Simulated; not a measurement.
Debugging a short molecular-dynamics run of Be3N2, space group P-3m1 (the Python package of the program (0.2.0)).

Script `md_be3n2.py`:
```python
# -*- coding: utf-8 -*-
import dft as az
from ase import Atoms
from ase.neighborlist import neighbor_list
import numpy as np

vectors = np.array([
    [2.817778, 0.0, 0.0],
    [-1.408889, 2.440267, 0.0],
    [0.0, 0.0, 4.667022],
])
be3n2 = (
    az.Lattice.of(vectors)
    .atom('Be', (0.0, 0.0, 0.0))
    .atom('Be', (2 / 3, 1 / 3, 0.649633))
    .atom('Be', (1 / 3, 2 / 3, 0.350367))
    .atom('N', (1 / 3, 2 / 3, 0.747058))
    .atom('N', (2 / 3, 1 / 3, 0.252942))
)

calculation = (
    be3n2.supercell(2, 1, 1).calculation()
    .kpoints(3, 3, 2)
    .basis(41 * az.Ry)
    .occupations(az.OccupationsMethod.FIXED)
    .functional('PBEsol')
    .md(az.Ensemble.NVE, steps=10, temperature=500, initial_velocities='maxwell_boltzmann', seed=22)
)
steps = []


def collect(event):
    if event['event'] == 'md_step':
        steps.append(event['data'])


outcome = calculation.session().plan().execute(on_event=collect)
rep = outcome.report

print(' step   t (fs)     E_pot (eV)   E_kin (eV)    T (K)')
for s in steps[::2]:
    print(f'{s["step"]:5d} {s["time_fs"]:8.1f} {s["lagrangian_ev"]:14.4f} {s["e_kin_ev"]:12.4f} {s["temperature_k"]:8.1f}')

temperature = np.array([s['temperature_k'] for s in steps])
print(f'mean temperature of the second half {temperature[len(steps) // 2 :].mean():.1f} K')

symbols = [site.symbol for site in outcome.lattice.sites]
pairs = np.concatenate([neighbor_list('d', Atoms(symbols, positions=s['positions_ang'], cell=outcome.lattice.cell_ang, pbc=True), 4.5) for s in steps[len(steps) // 2 :]])
counts, edges = np.histogram(pairs, bins=np.arange(0.5, 4.51, 0.25))
for low, count in zip(edges, counts / (len(symbols) * len(steps[len(steps) // 2 :]))):
    print(f'{low:4.2f}-{low + 0.25:4.2f} A  {count:6.2f} neighbours an atom')

kept = np.array([s['conserved_ev'] for s in steps], float)
print(f'conserved quantity (thermostat and barostat terms included) drifts by {1000 * (kept[-1] - kept[0]) / len(outcome.lattice.sites):+.3f} meV/atom')

track = np.array([s['positions_ang'] for s in steps])
names = np.array([site.symbol for site in outcome.lattice.sites])
for name in sorted(set(names)):
    msd = ((track[:, names == name] - track[0, names == name]) ** 2).sum(axis=2).mean(axis=1)
    print(f'mean square displacement of {name} (A^2):', np.round(msd[:: max(len(msd) // 6, 1)], 4))
```

```console
$ python md_be3n2.py
Traceback (most recent call last):
  File "md_be3n2.py", line 27, in <module>
    .md(az.Ensemble.NVE, steps=10, temperature=500, initial_velocities='maxwell_boltzmann', seed=22)
     ~~^^^^^^^^^^^^^^^^^^^^^^^^^^^^^^^^^^^^^^^^^^^^^^^^^^^^^^^^^^^^^^^^^^^^^^^^^^^^^^^^^^^^^^^^^^^^^
TypeError: MdStep.md() missing 1 required keyword-only argument: 'timestep'
$ echo $?
1
```

Why does it end like this?

The fault: timestep left out. Mended:

```diff
--- before
+++ after
@@ -26,3 +26,3 @@
     .functional('PBEsol')
-    .md(az.Ensemble.NVE, steps=10, temperature=500, initial_velocities='maxwell_boltzmann', seed=22)
+    .md(az.Ensemble.NVE, timestep=3.0, steps=10, temperature=500, initial_velocities='maxwell_boltzmann', seed=22)
 )
```

The mended script runs so:

```console
$ python md_be3n2.py
DeckWarning: md: disabling space-group detection — thermal motion breaks the input geometry's symmetry, so no spatial operation reduces the k-mesh or symmetrises the density; time reversal is kept, so that k and −k are solved as one point where they differ and the mesh holds both, and exact exchange and, on two spinor [...]
 step   t (fs)     E_pot (eV)   E_kin (eV)    T (K)
    0      0.0     -2065.4958       0.5817    500.0
    2      6.0     -2065.2626       0.3595    309.0
    4     12.0     -2065.1362       0.2380    204.6
    6     18.0     -2065.3534       0.4412    379.2
    8     24.0     -2065.2325       0.3249    279.3
   10     30.0     -2065.0075       0.1108     95.2
mean temperature of the second half 263.4 K
0.50-0.75 A    0.00 neighbours an atom
0.75-1.00 A    0.00 neighbours an atom
1.00-1.25 A    0.00 neighbours an atom
1.25-1.50 A    0.00 neighbours an atom
1.50-1.75 A    2.43 neighbours an atom
1.75-2.00 A    2.03 neighbours an atom
2.00-2.25 A    2.63 neighbours an atom
2.25-2.50 A    1.70 neighbours an atom
2.50-2.75 A    1.33 neighbours an atom
2.75-3.00 A    7.97 neighbours an atom
3.00-3.25 A    1.37 neighbours an atom
3.25-3.50 A    9.90 neighbours an atom
3.50-3.75 A    5.47 neighbours an atom
3.75-4.00 A    6.40 neighbours an atom
4.00-4.25 A    5.07 neighbours an atom
4.25-4.50 A   11.00 neighbours an atom
conserved quantity (thermostat and barostat terms included) drifts by +1.748 meV/atom
mean square displacement of Be (A^2): [0.     0.0013 0.0047 0.0088 0.0125 0.016  0.0203 0.0264 0.0338 0.041
 0.0462]
mean square displacement of N (A^2): [0.     0.0005 0.0018 0.0033 0.0043 0.0048 0.005  0.0053 0.0058 0.0063
 0.0067]
```
(Warnings from the package without file and line, shortened.)

Caveats:
- Absolute energies stand on the zero of these potentials, so only differences at equal settings mean something.
- Energy and stress may still move on a finer k-point mesh.
- The structure comes from a database of computed cells and needn't be a stable or known phase.
- A small cell, a coarse mesh and a very short run: it shows the set-up and gives no equilibrium averages.
- Hardware and time: 22 s on 1 thread of Arm Neoverse V2, with other jobs on the host, peak memory 0.4 GiB.
